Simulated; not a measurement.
Cu3Pd under changes of volume

One of the cells (12.561 Å³/atom); the others are scaled copies at fixed shape and fractional positions:

```xyz
4
Lattice="3.6900 0.0000 0.0000 0.0000 3.6900 0.0000 0.0000 0.0000 3.6900" Properties=species:S:1:pos:R:3 pbc="T T T"
Pd    0.0000    0.0000    0.0000
Cu    1.8450    1.8450    0.0000
Cu    1.8450    0.0000    1.8450
Cu    0.0000    1.8450    1.8450
```

- Program: an electronic-structure code
- Functional: PBEsol
- Potentials or basis: built-in PAW
- Cutoff: 420 eV (not typed: the program's choice for these potentials)
- k mesh: 7 × 7 × 7
- Occupations: fermi-dirac, width 0.05 eV
- Spin: no spin polarisation

```csv
volume (Å³/atom),energy over the lowest point (meV/atom),pressure (GPa)
11.807,7.47,6.5
12.058,0.65,2.3
12.310,0.00,-1.4
12.561,4.81,-4.6
12.812,14.43,-7.5
13.063,28.29,-10.0
13.315,?,?
```

Q: What does the run at 13.315 Å³/atom give?

A: Energy over the lowest point 45.87 meV/atom; pressure -12.3 GPa.

Worked out: A Birch-Murnaghan fit of order 3 (a polynomial in V^(-2/3)) to the other rows has its minimum at 12.21 Å³/atom with B0 = V·E''(V) = 177 GPa and B' = 5.0. It gives 45.98 meV/atom at 13.315 Å³/atom, against the run's 45.87, and -dE/dV = -12.3 GPa, against -12.3.

Energies are extrapolated to zero smearing.

Caveats: the PAW data sets come from PBE, with cores solved anew for the run's functional, which leaves a small shift of forces and pressure.

Timing: 7 timed runs behind this (PBEsol single point; inputs of 4 atoms) took 2.3 to 3.4 s of wall time each (median 2.6 s), on one thread of Intel Xeon at 2.3 GHz. Launch command: `dft run input.yaml --threads 1 --pin off --max-ram 3584MiB --backend cpu --events-out ev --progress --plain --runs-dir out`. The hosts were shared, and the program was a development build.
